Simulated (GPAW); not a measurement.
# Pt (Fm-3m) in GPAW: further runs

The runs below take Pt through relaxation of cell and atoms, with revPBE+D4, BLYP+D3(BJ), BLYP+D4.

Everything below comes from runs of GPAW 26.7.0. Logs are shortened: lines on timing, memory, paths and dates and some standing lists are left out, and cuts for length are marked. The log counts tension as positive stress, the text compression.

## 1. The structure

The structure is cubic, space group Fm-3m (No. 225). Conventional cell: a = 3.922 Å, b = 3.922 Å, c = 3.922 Å, α = 90.00°, β = 90.00°, γ = 90.00°. Pt (site symmetry m-3m) is surrounded by 12 Pt at 2.77 Å.

## 2. Relaxation of cell and atoms, revPBE+D4, target pressure -1 GPa, at which the enthalpy is minimised

Contents of run.py:

```python
from ase.calculators.mixing import SumCalculator
from ase.filters import FrechetCellFilter
from ase.io import read, write
from ase.optimize import FIRE
from ase.units import GPa
from dftd4.ase import DFTD4
from gpaw import GPAW, PW

atoms = read('Pt.xyz')

calc = GPAW(mode=PW(600),
            xc='revPBE',
            kpts={'size': (12, 12, 12), 'gamma': True},
            occupations={'name': 'fermi-dirac', 'width': 0.05},
            nbands=17,
            convergence={'density': 1e-05, 'forces': 0.0001},
            maxiter=150,
            txt='gpaw.txt')
atoms.calc = SumCalculator([calc, DFTD4(method='revpbe')])
opt = FIRE(FrechetCellFilter(atoms, scalar_pressure=-1 * GPa), trajectory='relax.traj', logfile='-')
done = opt.run(fmax=0.01, steps=60)
calc.write('gs.gpw')
write('result.traj', atoms)
print('Converged:', done)
print('Cell:', atoms.cell.cellpar().round(4))
print('Volume:', round(atoms.get_volume(), 4))
print(atoms.get_scaled_positions().round(5))
```

Contents of Pt.xyz:

```xyz
1
Lattice="0.0000000000 1.9609000000 1.9609000000 1.9609000000 0.0000000000 1.9609000000 1.9609000000 1.9609000000 0.0000000000" Properties=species:S:1:pos:R:3 pbc="T T T"
Pt     0.0000000000      0.0000000000      0.0000000000
```

Potentials or basis: the program's PAW data sets (release 1.2.1) made for this functional, pw.

The run is started by

```bash
$ OMP_NUM_THREADS=1 python run.py
```

gpaw.txt:

```text
__  _  _
 | _ |_)|_||  |
 |__||  | ||/\| - 26.7.0

Input parameters:
  mode=PW(ecut=600.0),
  convergence={'density': 1e-05, 'forces': 0.0001},
  kpts=MonkhorstPack(size=(12, 12, 12), gamma=True),
  maxiter=150,
  nbands=17,
  occupations=Occupations(name='fermi-dirac', width=0.05),
  xc=XC(name='revPBE')

Diagonalizing LCAO Hamiltonian
Converting LCAO to pw mode

       Pt

Atoms  # Å, Bohr magnetons
|   | symbol |        x |        y |        z |    initial magnetic moments |
|---|--------|----------|----------|----------|-----------------------------|
| 0 |     Pt | 0.000000 | 0.000000 | 0.000000 | ( 0.0000,  0.0000,  0.0000) |

Unit cell  # Å
| periodic |        x |        y |        z |  lengths |    angles |
|----------|----------|----------|----------|----------|-----------|
|      yes | 0.000000 | 1.960900 | 1.960900 | 2.773131 | 60.000000 |
|      yes | 1.960900 | 0.000000 | 1.960900 | 2.773131 | 60.000000 |
|      yes | 1.960900 | 1.960900 | 0.000000 | 2.773131 | 60.000000 |
[... 219 lines left out ...]
Stress tensor  # eV/Ang^3
|         x |         y |         z |
|-----------|-----------|-----------|
| -0.082381 |  0.000000 |  0.000000 |
|  0.000000 | -0.082381 | -0.000000 |
|  0.000000 | -0.000000 | -0.082381 |

Forces  # eV/Ang
|        x |       y |       z |
|----------|---------|---------|
| -0.00000 | 0.00000 | 0.00000 |  # Pt   0

Interpolating wave functions to new cell

       Pt

Atoms  # Å, Bohr magnetons
|   | symbol |        x |         y |         z |    initial magnetic moments |
|---|--------|----------|-----------|-----------|-----------------------------|
| 0 |     Pt | 0.000000 | -0.000000 | -0.000000 | ( 0.0000,  0.0000,  0.0000) |

Unit cell  # Å
| periodic |        x |         y |         z |  lengths |    angles |
|----------|----------|-----------|-----------|----------|-----------|
|      yes | 0.000000 |  1.963353 |  1.963353 | 2.776600 | 60.000000 |
|      yes | 1.963353 | -0.000000 |  1.963353 | 2.776600 | 60.000000 |
|      yes | 1.963353 |  1.963353 | -0.000000 | 2.776600 | 60.000000 |

Number of symmetries: 48
Symmetry operations  # r_c * U_cc + t_c -> r_c
|    | kind |            matrix            |
|----|------|------------------------------|
|  0 |  σ   |  1, 0, 0,  1, 0,-1,  1,-1, 0 |
|  1 |  C2  |  1, 0, 0,  1,-1, 0,  1, 0,-1 |
|  2 |  E   |  1, 0, 0,  0, 1, 0,  0, 0, 1 |
|  3 |  σ   |  1, 0, 0,  0, 0, 1,  0, 1, 0 |
|  4 |  C4  |  1, 0,-1,  1, 0, 0,  1,-1, 0 |
|  5 |  S6  |  1, 0,-1,  1,-1, 0,  1, 0, 0 |
|  6 |  σ   |  1, 0,-1,  0, 1,-1,  0, 0,-1 |
|  7 |  C3  |  1, 0,-1,  0, 0,-1,  0, 1,-1 |
|  8 |  S6  |  1,-1, 0,  1, 0, 0,  1, 0,-1 |
[... 203 lines left out ...]
Stress tensor  # eV/Ang^3
|         x |         y |         z |
|-----------|-----------|-----------|
| -0.075370 | -0.000000 |  0.000000 |
| -0.000000 | -0.075370 | -0.000000 |
|  0.000000 | -0.000000 | -0.075370 |

Forces  # eV/Ang
|        x |        y |        z |
|----------|----------|----------|
| -0.00000 | -0.00000 | -0.00000 |  # Pt   0

Interpolating wave functions to new cell

       Pt

Atoms  # Å, Bohr magnetons
|   | symbol |         x |        y |         z |    initial magnetic moments |
|---|--------|-----------|----------|-----------|-----------------------------|
| 0 |     Pt | -0.000000 | 0.000000 | -0.000000 | ( 0.0000,  0.0000,  0.0000) |

Unit cell  # Å
| periodic |        x |         y |         z |  lengths |    angles |
|----------|----------|-----------|-----------|----------|-----------|
|      yes | 0.000000 |  1.966363 |  1.966363 | 2.780857 | 60.000000 |
|      yes | 1.966363 | -0.000000 |  1.966363 | 2.780857 | 60.000000 |
|      yes | 1.966363 |  1.966363 | -0.000000 | 2.780857 | 60.000000 |

Number of symmetries: 48
Symmetry operations  # r_c * U_cc + t_c -> r_c
|    | kind |            matrix            |
|----|------|------------------------------|
|  0 |  σ   |  1, 0, 0,  1, 0,-1,  1,-1, 0 |
|  1 |  C2  |  1, 0, 0,  1,-1, 0,  1, 0,-1 |
|  2 |  E   |  1, 0, 0,  0, 1, 0,  0, 0, 1 |
|  3 |  σ   |  1, 0, 0,  0, 0, 1,  0, 1, 0 |
|  4 |  C4  |  1, 0,-1,  1, 0, 0,  1,-1, 0 |
|  5 |  S6  |  1, 0,-1,  1,-1, 0,  1, 0, 0 |
|  6 |  σ   |  1, 0,-1,  0, 1,-1,  0, 0,-1 |
|  7 |  C3  |  1, 0,-1,  0, 0,-1,  0, 1,-1 |
|  8 |  S6  |  1,-1, 0,  1, 0, 0,  1, 0,-1 |
[... 203 lines left out ...]
Stress tensor  # eV/Ang^3
|         x |         y |         z |
|-----------|-----------|-----------|
| -0.066958 | -0.000000 |  0.000000 |
| -0.000000 | -0.066958 | -0.000000 |
|  0.000000 | -0.000000 | -0.066958 |

Forces  # eV/Ang
|       x |       y |       z |
|---------|---------|---------|
| 0.00000 | 0.00000 | 0.00000 |  # Pt   0

Interpolating wave functions to new cell

       Pt
[... 175 lines left out ...]
SCF iterations
|iter     | |      energy | eigst |  dens |force |
|---------|-|-------------|-------|-------|------|
|iter:   1| |   -5.897062 | -4.77 |       |      |
|iter:   2| |   -5.897058 | -7.98c| -3.36 |      |
|iter:   3| |   -5.897048c| -6.84 | -3.41 |      |
|iter:   4| |   -5.897049c| -7.78c| -4.25 |      |
|iter:   5| |   -5.897049c| -7.59c| -4.54 |      |
|iter:   6| |   -5.897049c| -9.10c| -5.59c|      |
|iter:   7| |   -5.897049c| -9.34c| -5.88c|-25.08c|
[... 43 lines left out ...]
Stress tensor  # eV/Ang^3
|         x |         y |         z |
|-----------|-----------|-----------|
| -0.068165 | -0.000000 |  0.000000 |
| -0.000000 | -0.068165 | -0.000000 |
|  0.000000 | -0.000000 | -0.068165 |

Forces  # eV/Ang
|       x |        y |       z |
|---------|----------|---------|
| 0.00000 | -0.00000 | 0.00000 |  # Pt   0

Interpolating wave functions to new cell

       Pt
[... 175 lines left out ...]
SCF iterations
|iter     | |      energy | eigst |  dens |force |
|---------|-|-------------|-------|-------|------|
|iter:   1| |   -5.895832 | -4.25 |       |      |
|iter:   2| |   -5.895819 | -7.48c| -3.11 |      |
|iter:   3| |   -5.895781c| -6.30 | -3.16 |      |
|iter:   4| |   -5.895783c| -7.34 | -4.01 |      |
|iter:   5| |   -5.895784c| -7.11 | -4.31 |      |
|iter:   6| |   -5.895784c| -8.55c| -5.33c|      |
|iter:   7| |   -5.895784c| -8.81c| -5.62c|-25.04c|
[... 43 lines left out ...]
Stress tensor  # eV/Ang^3
|         x |         y |         z |
|-----------|-----------|-----------|
| -0.070362 |  0.000000 | -0.000000 |
|  0.000000 | -0.070362 |  0.000000 |
| -0.000000 |  0.000000 | -0.070362 |

Forces  # eV/Ang
|       x |        y |        z |
|---------|----------|----------|
| 0.00000 | -0.00000 | -0.00000 |  # Pt   0

Interpolating wave functions to new cell

       Pt

Atoms  # Å, Bohr magnetons
|   | symbol |         x |        y |         z |    initial magnetic moments |
|---|--------|-----------|----------|-----------|-----------------------------|
| 0 |     Pt | -0.000000 | 0.000000 | -0.000000 | ( 0.0000,  0.0000,  0.0000) |

Unit cell  # Å
| periodic |        x |         y |        z |  lengths |    angles |
|----------|----------|-----------|----------|----------|-----------|
|      yes | 0.000000 |  1.964140 | 1.964140 | 2.777714 | 60.000000 |
|      yes | 1.964140 | -0.000000 | 1.964140 | 2.777714 | 60.000000 |
|      yes | 1.964140 |  1.964140 | 0.000000 | 2.777714 | 60.000000 |

Number of symmetries: 48
Symmetry operations  # r_c * U_cc + t_c -> r_c
|    | kind |            matrix            |
|----|------|------------------------------|
|  0 |  σ   |  1, 0, 0,  1, 0,-1,  1,-1, 0 |
|  1 |  C2  |  1, 0, 0,  1,-1, 0,  1, 0,-1 |
|  2 |  E   |  1, 0, 0,  0, 1, 0,  0, 0, 1 |
|  3 |  σ   |  1, 0, 0,  0, 0, 1,  0, 1, 0 |
|  4 |  C4  |  1, 0,-1,  1, 0, 0,  1,-1, 0 |
|  5 |  S6  |  1, 0,-1,  1,-1, 0,  1, 0, 0 |
|  6 |  σ   |  1, 0,-1,  0, 1,-1,  0, 0,-1 |
|  7 |  C3  |  1, 0,-1,  0, 0,-1,  0, 1,-1 |
|  8 |  S6  |  1,-1, 0,  1, 0, 0,  1, 0,-1 |
[... 202 lines left out ...]
Stress tensor  # eV/Ang^3
|         x |         y |         z |
|-----------|-----------|-----------|
| -0.073145 |  0.000000 |  0.000000 |
|  0.000000 | -0.073145 |  0.000000 |
|  0.000000 |  0.000000 | -0.073145 |

Forces  # eV/Ang
|       x |       y |       z |
|---------|---------|---------|
| 0.00000 | 0.00000 | 0.00000 |  # Pt   0

# Writing to gs.gpw (mode='')
```

Wall time 57 s (1 thread of Arm Neoverse V1, shared host); peak memory 0.19 GiB.

What came out:

```
Free energy                                            : -7.1513 eV
Relaxed volume                                         : 15.15 Å³/atom
Relaxed cell                                           : a = 2.778 Å, b = 2.778 Å, c = 2.778 Å, α = 60.00°, β = 60.00°, γ = 60.00°
Space group after relaxing (to 0.05 Å)                 : Fm-3m (No. 225)
Energy change on relaxing (the enthalpy is what falls) : +0.2 meV/atom
Ionic steps                                            : 6
Pressure after relaxing                                : -1.0 GPa
Band gap on the k mesh                                 : none (metal or under the smearing width)
Dispersion energy per atom                             : -1.249 eV
```

Step by step:
| step | energy change (eV) | largest force (eV/Å) | pressure (GPa) | volume (Å³) |
| --- | --- | --- | --- | --- |
| 1 | 0.0000 | 0.0000 | 0.33 | 15.08 |
| 2 | 0.0001 | 0.0000 | -0.70 | 15.14 |
| 3 | 0.0007 | 0.0000 | -1.94 | 15.21 |
| 4 | 0.0005 | 0.0000 | -1.76 | 15.20 |
| 5 | 0.0004 | 0.0000 | -1.44 | 15.18 |
| 6 | 0.0002 | 0.0000 | -1.03 | 15.15 |

Final structure:
```
Pt
1.0
     0.00000    1.96414    1.96414
     1.96414    0.00000    1.96414
     1.96414    1.96414    0.00000
Pt
1
Direct
  0.00000 0.00000 0.00000
```

Levels at points of the mesh, in eV from the Fermi level:
| k point | band 5 | band 6 | band 7 | band 8 | band 9 | band 10 | band 11 | band 12 |
| --- | --- | --- | --- | --- | --- | --- | --- | --- |
| (0.00, 0.00, 0.00) | -3.74 | -3.74 | -3.74 | -1.63 | -1.63 | 15.12 | 20.16 | 20.16 |
| (0.50, 0.50, 0.00) | -6.51 | -0.02 | 0.47 | 0.47 | 1.86 | 8.98 | 11.59 | 11.59 |
| (0.50, 0.50, 0.50) | -3.80 | -3.80 | -0.40 | 0.02 | 0.02 | 5.91 | 14.59 | 19.53 |

Caveat: the real-space grid changes only in steps as the cell moves; pairwise dispersion overbinds metals, which lowers pressure and volume. Zero-point motion and thermal expansion aren't in these numbers.

(Part 1 of 3 ends here.)
